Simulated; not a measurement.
## An elastic constant from a strain scan in Ga2O3

The calculation used an electronic-structure code, DFT PBE, scalar-relativistic, plane waves, PAW. The runs took a 420 eV cutoff, a Γ-centred 6×6×6 mesh and Gaussian smearing (0.05 eV). No spin polarisation. Energies are free energies at this smearing, counted from the undisturbed cell; pressure is positive in compression.

Reference structure (relaxed at this level; this form isn't the usual structure):

```
CELL_PARAMETERS angstrom
2.52872 1.45996 4.54104
-2.52872 1.45996 4.54104
0.00000 -2.91992 4.54104
ATOMIC_POSITIONS crystal
Ga 0.35587 0.35587 0.35587
Ga 0.14413 0.14413 0.14413
Ga 0.64413 0.64413 0.64413
Ga 0.85587 0.85587 0.85587
O 0.55317 0.94683 0.25000
O 0.25000 0.55317 0.94683
O 0.94683 0.25000 0.55317
O 0.44683 0.05317 0.75000
O 0.75000 0.44683 0.05317
O 0.05317 0.75000 0.44683
```

The cell is strained by ε times the Voigt pattern (0, 0, 0, 1, 0, 0) (xx, yy, zz, yz, xz, xy; engineering shear) with fractional coordinates fixed. The cell holds 10 atoms in V0 = 100.59 Å³. The stress column is τ = (1/V0) dE/dε, got from the stress tensor σ (compression positive) at each point as −det(1 + εP) σ : P(1 + εP)⁻¹, with P the pattern as a tensor.

| ε | ΔE (meV/atom) | τ (GPa) |
| --- | --- | --- |
| -0.0450 | 5.685 | -4.064 |
| -0.0300 | 2.519 | -2.685 |
| -0.0150 | 0.626 | -1.333 |
| 0.0000 | 0.000 | 0.000 |
| 0.0150 | 0.627 | 1.319 |
| 0.0300 | 2.484 | 2.632 |
| 0.0450 | 5.586 | 3.945 |
| 0.0525 | 7.597 | 4.604 |
| 0.0600 | ? | ? |

Which combination of elastic constants does this scan measure, and how large is it?

For small ε, τ = τ0 + Kε with K = pᵀCp, which for this pattern is C44 in the Cartesian frame shown. The parabola through τ at ε = -0.0150, 0 and 0.0150 has slope K = 88 GPa at zero. The energies per cell, E = NΔE, of the same two points give K = 2[E(ε₊)/ε₊ − E(ε₋)/ε₋]/[(ε₊ − ε₋)V0] = 89 GPa, in agreement. These are clamped-ion values.

Predict the withheld row at ε = 0.0600 from the harmonic law, and compare.

ΔE = V0(τ0 ε + Kε²/2)/N = 9.990 meV/atom and τ = 5.30 GPa. The calculation gives 9.920 meV/atom and 5.26 GPa, a miss of 0.7 % of the harmonic energy, so the harmonic law still holds here.

Forces appear on the atoms along this scan, and letting them relax would lower the energy and soften the response.

Timing: 10 of the runs behind this (PBE single point; inputs of 10 atoms) took 6.6 to 24 s of wall time each (median 22 s), on 2 threads of Arm Neoverse V2 or Intel Xeon at 2.5 GHz (Skylake/Cascade Lake). Launch command: `dft run input.yaml --threads 2 --pin off --max-ram 5120MiB --backend cpu --events-out ev --progress --plain --runs-dir out`. The hosts were shared, so the times are rough. The program was a development build.
